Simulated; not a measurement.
A first try at a band structure of Ti, space group P6_3/mmc, using the program, Python API.

`run_bands.py`
```python
"""Bands of Ti along a path through the zone."""

import warnings

import dft as az
import numpy as np
from pymatgen.core import Lattice, Structure
from pymatgen.io.ase import AseAtomsAdaptor


def main() -> None:
    warnings.simplefilter("ignore", az.DeckWarning)

    pmg_structure = Structure(
        Lattice([(2.95, 0.0, 0.0), (-1.475, 2.5548, 0.0), (0.0, 0.0, 4.68)]),
        ["Ti", "Ti"],
        [
            (1 / 3, 2 / 3, 0.25),
            (2 / 3, 1 / 3, 0.75),
        ],
    )
    cell = az.Crystal.from_ase(AseAtomsAdaptor.get_atoms(pmg_structure))

    # high-symmetry points in fractions of the reciprocal vectors
    path = [
        ("G", (0.0, 0.0, 0.0)),
        ("M", (0.5, 0.0, 0.0)),
        ("K", (0.33333, 0.33333, 0.0)),
        ("G", (0.0, 0.0, 0.0)),
        ("A", (0.0, 0.0, 0.5)),
        ("L", (0.5, 0.0, 0.5)),
    ]
    base = (
        cell.calculation()
        .pseudopotentials("paw")
        .basis(35 * az.Ry)
        .functional(az.Functional.PBE)
        .kpoints(10, 10, 6)
        .occupations("methfessel_paxton", width=100 * az.meV)
        .band_structure([point for _, point in path], intervals=6)
    )
    out = base.run()
    report = out.report

    energy = report["free_energy_ev"]
    print("Ti: {:.6f} eV = {:.6f} Ry = {:.6f} Ha".format(energy, energy / 13.605693, energy / 27.211386))
    print("Fermi level {:.4f} eV, {} k-points, {} symmetry operations".format(report["fermi_energy_ev"], report["n_kpoints"], report["n_symmetry_ops"]))

    bands = out.band_structure
    fermi = bands.fermi_energy_ev
    for spin, channel in enumerate(bands.channels):
        print("channel", spin, "- levels within 8 eV of the Fermi level")
        for i, (label, _) in enumerate(path):
            levels = channel.eigenvalues_ev[i * 6] - fermi
            print(f"  {label:3s}", " ".join(f"{e:7.3f}" for e in levels if abs(e) < 8))


if __name__ == "__main__":
    main()
```

Running `python run_bands.py` prints:
```text
Ti: -4999.329309 eV = -367.443930 Ry = -183.721965 Ha
Fermi level 13.1269 eV, 124 k-points, 8 symmetry operations
Traceback (most recent call last):
  File "run_bands.py", line 59, in <module>
    main()
    ~~~~^^
  File "run_bands.py", line 50, in main
    fermi = bands.fermi_energy_ev
            ^^^^^^^^^^^^^^^^^^^^^
AttributeError: 'builtin_function_or_method' object has no attribute 'fermi_energy_ev'
```

Find the fault and give the corrected script.

The fault: a method is named but not called. Mended:

```diff
--- before
+++ after
@@ -48,3 +48,3 @@
 
-    bands = out.band_structure
+    bands = out.band_structure()
     fermi = bands.fermi_energy_ev
```

After the fix:

Output of `python run_bands.py`:
```text
Ti: -4999.329309 eV = -367.443930 Ry = -183.721965 Ha
Fermi level 13.1269 eV, 124 k-points, 8 symmetry operations
channel 0 - levels within 8 eV of the Fermi level
  G    -6.137  -2.636   0.721   0.782   0.782   0.879   1.267   1.268
  M    -2.306  -2.102  -1.797  -0.626   0.500   0.623   1.162   3.303
  K    -1.630  -1.362  -1.362  -1.267   0.238   0.238   1.485   3.016
  G    -6.137  -2.636   0.721   0.782   0.782   0.879   1.267   1.268
  A    -4.307  -4.307   0.090   0.090   0.691   0.691   0.691   0.691
  L    -2.487  -2.487  -0.788  -0.788   1.297   1.297   1.722   1.722
```

Notes:
- Absolute energies stand on the zero of these potentials, so only differences at equal settings mean something. A total without «per atom» is that of the cell as typed.
- The computed bands are complete only to about 0.7 eV above the Fermi level.
- For a metal this k-point mesh is coarse: on a finer one energies can move by several to tens of meV an atom and pressures by half a GPa or more, differences at one mesh by less.
- The zero of the levels is a convention of the potentials, so an absolute Fermi energy is no work function.
- Levels are Kohn-Sham eigenvalues on this mesh.
- Cost: roughly 2.3 core-seconds.

(Lines on the test bed's own set-up are left out of the output.)
